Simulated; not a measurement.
Two-dimensional strain map in MgCdTe2

The calculation used an electronic-structure code, DFT LDA, scalar-relativistic, plane waves, PAW. The runs took a 420 eV cutoff, a Γ-centred 6×6×4 mesh and Gaussian smearing (0.05 eV). No spin polarisation. Energies are free energies at this smearing, counted from the undisturbed cell; pressure is positive in compression.

Reference structure (as given, not relaxed at this level; it stands at -2.2 GPa, and it needn't be the usual structure):

```
Mg Cd Te
1.0
     4.61362    0.00000    0.00000
     0.00000    4.61362    0.00000
     0.00000    0.00000    6.49047
Mg Cd Te
1 1 2
Direct
  0.50000 0.50000 0.50000
  0.00000 0.00000 0.00000
  0.00000 0.50000 0.25545
  0.50000 0.00000 0.74455
```

The cell is strained by p along both x and y and by q along z, fractional coordinates fixed. Points are written (p, q).

p was sampled at -0.050, 0.000, 0.050 and q at -0.050, 0.000, 0.050.

Question: Where on the computed points is the energy highest, and how high?

Answer: At (0.050, 0.050): 139.0 meV/atom.

Question: Away from (0, 0), which computed point is lowest?

Answer: (0.000, -0.050): -11.7 meV/atom.

The map, in meV/atom:

```
 p \ q  -0.050  0.000  0.050
-0.050    27.6   -2.4    0.1
 0.000   -11.7    0.0   35.4
 0.050    42.3   82.0  139.0
```

Time and hardware: 9 of the runs behind this (LDA single point; inputs of 4 atoms) needed 13 to 18 s of wall time each (median 15 s), on one thread (processor not recorded). The program was a development build.
